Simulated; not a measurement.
**ZrSiO$_{4}$: Mn on a Si site**

Method: DFT PBE, scalar-relativistic, plane waves, PAW. Settings: 420 eV cutoff, 2×2×2 k-mesh, shifted by half a step, Gaussian smearing of 0.01 eV, collinear spin.

Host crystal, relaxed:

```yaml
crystal:
  lattice:
    - [-3.33876, 3.33876, 3.01174]
    - [3.33876, -3.33876, 3.01174]
    - [3.33876, 3.33876, -3.01174]
  atoms:
    - { symbol: Zr, position: [0.00000, 0.00000, 0.00000] }
    - { symbol: Zr, position: [0.75000, 0.25000, 0.50000] }
    - { symbol: Si, position: [0.50000, 0.50000, 0.00000] }
    - { symbol: Si, position: [0.25000, 0.75000, 0.50000] }
    - { symbol: O, position: [0.13591, 0.31967, 0.81624] }
    - { symbol: O, position: [0.06967, 0.75342, 0.68376] }
    - { symbol: O, position: [0.06967, 0.38591, 0.31624] }
    - { symbol: O, position: [0.50342, 0.31967, 0.18376] }
    - { symbol: O, position: [0.68033, 0.49658, 0.81624] }
    - { symbol: O, position: [0.61409, 0.93033, 0.68376] }
    - { symbol: O, position: [0.24658, 0.93033, 0.31624] }
    - { symbol: O, position: [0.68033, 0.86409, 0.18376] }
```

Supercell of 48 atoms, rows in host cell vectors: 0 -1 1; 1 0 -1; 1 2 1. Atoms relax at the host's cell, keeping the symmetry that the supercell leaves at the site. The cell is small, so energies carry finite-size errors of tenths of an eV. The host's Kohn–Sham gap is 4.59 eV. Atoms are taken from and returned to the elements' standard states. Charged cells are corrected for image charges with the computed static dielectric tensor (mean 13.6) and aligned with the host's potential at far atoms (alignment terms reach 0.25 eV; the program doubts the alignment in some charges, where it is up to 0.25 eV). No band-filling term is added, and the Fermi level counts from the host's valence band top.

Defect: Mn on a Si site at (0.500, 0.500, 0.000) of the host cell.

Problem. What is the formation energy of the neutral defect?

Solution. 4.51 eV.

Problem. Does the neutral defect carry a moment, and how do its surroundings relax?

Solution. It changes the cell's moment by 3.00 μB. The nearest neighbours before are 4 O at 1.64 Å; after relaxation the atoms near the site are 4 O at 1.75 Å; the largest move is 0.16 Å.

Problem. Charges +1, 0, -1 were computed. Which is stable where in the gap?

Solution. Among the charges computed the stable one is +1 at the valence band top, changing to 0 at 1.55 eV, changing to -1 at 2.66 eV. In charge -1 the cell has partly filled bands: a level of the defect may be part filled, the carrier may sit in the host's bands, or levels may cross between the k points, so transitions that involve it are doubtful. Levels between neighbouring charges: (+1/0) 1.55 eV, (0/-1) 2.66 eV.

Timing: 8 of the runs behind this (inputs of 2 to 48 atoms) needed 1.4 s to 3.6 min of wall time each (median 68 s), on 1 to 10 threads of various Arm Neoverse and Intel Xeon processors (where recorded). For example: PBE single point, 15 s on 4 threads; PBE relaxation (3 runs), 3.2 to 3.6 min each on 4 threads. Launch command of the longest: `dft run input.yaml --threads 4 --pin off --max-ram 10240MiB --backend cpu --events-out ev --progress --plain --runs-dir out`. The times give a sense of scale, and aren't a controlled comparison. Some machines were shared, and the program was a development build.
